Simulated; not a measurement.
# EuCuP: the cost of one run

Program: an electronic-structure code. Level of theory: DFT PBEsol, scalar-relativistic, plane waves, PAW. These are calculated values, not measurements.

1 further run of the same task is left out (it didn't finish).

**1. The starting structure**

It takes space group P6_3/mmc (No. 194, hexagonal). Conventional cell: a = 4.053 Å, b = 4.053 Å, c = 8.317 Å, α = 90.00°, β = 90.00°, γ = 120.00°. Cu (site symmetry -6m2) has 3 P at 2.34 Å as nearest neighbours. Eu (site symmetry -3m) has 6 P at 3.13 Å and 6 Cu at 3.13 Å as nearest neighbours. Around P (site symmetry -6m2) lie 3 Cu at 2.34 Å and 6 Eu at 3.13 Å.

Structure file:

```cif
data_structure
_symmetry_space_group_name_H-M 'P6_3/mmc'
_symmetry_Int_Tables_number 194
_cell_length_a 4.0528
_cell_length_b 4.0528
_cell_length_c 8.3169
_cell_angle_alpha 90.000
_cell_angle_beta 90.000
_cell_angle_gamma 120.000
_cell_volume 118.31
loop_
_atom_site_label
_atom_site_type_symbol
_atom_site_symmetry_multiplicity
_atom_site_Wyckoff_symbol
_atom_site_fract_x
_atom_site_fract_y
_atom_site_fract_z
_atom_site_occupancy
Cu1 Cu 2 d 0.66667 0.33333 0.25000 1
Eu1 Eu 2 a 0.00000 0.00000 0.00000 1
P1 P 2 c 0.66667 0.33333 0.75000 1
```

Starting moments: Eu 7.00 μB.

**2. The first run (PBEsol, 6×6×2 mesh)**

Input file input.yaml:

```yaml
crystal:
  lattice:
    - [4.05279571, 0.0, 0.0]
    - [-2.02639785, 3.50982404, 0.0]
    - [0.0, 0.0, 8.31693253]
  atoms:
    - { symbol: Cu, position: [0.6666666667, 0.3333333333, 0.25] }
    - { symbol: Cu, position: [0.3333333333, 0.6666666667, 0.75] }
    - { symbol: Eu, position: [0.0, 0.0, 0.0], spin: 7.0 }
    - { symbol: Eu, position: [0.0, 0.0, 0.5], spin: 7.0 }
    - { symbol: P, position: [0.6666666667, 0.3333333333, 0.75] }
    - { symbol: P, position: [0.3333333333, 0.6666666667, 0.25] }
basis:
  ecutwfc: 420
kpoints:
  mp_grid: { grid: [6, 6, 2] }
hamiltonian:
  xc: pbesol
scf:
  occupations: { method: gaussian, width: 0.1 }
  lower_state_search: "off"
output:
  forces: true
  stress: true
  eigenvalues: true
  populations: true
  hubbard: { sites: [{ species: Eu, l: f }] }
magnetization:
  spin_polarized: true
```

On the command line:

```
dft run input.yaml --threads 8 --pin off --max-ram 14336MiB --backend cpu --events-out ev --progress --plain --runs-dir out
```

Q: Estimate wall time and peak memory on 8 threads of Arm Neoverse V1, shared host.

About 4.7 s, with a peak of 0.63 GiB.
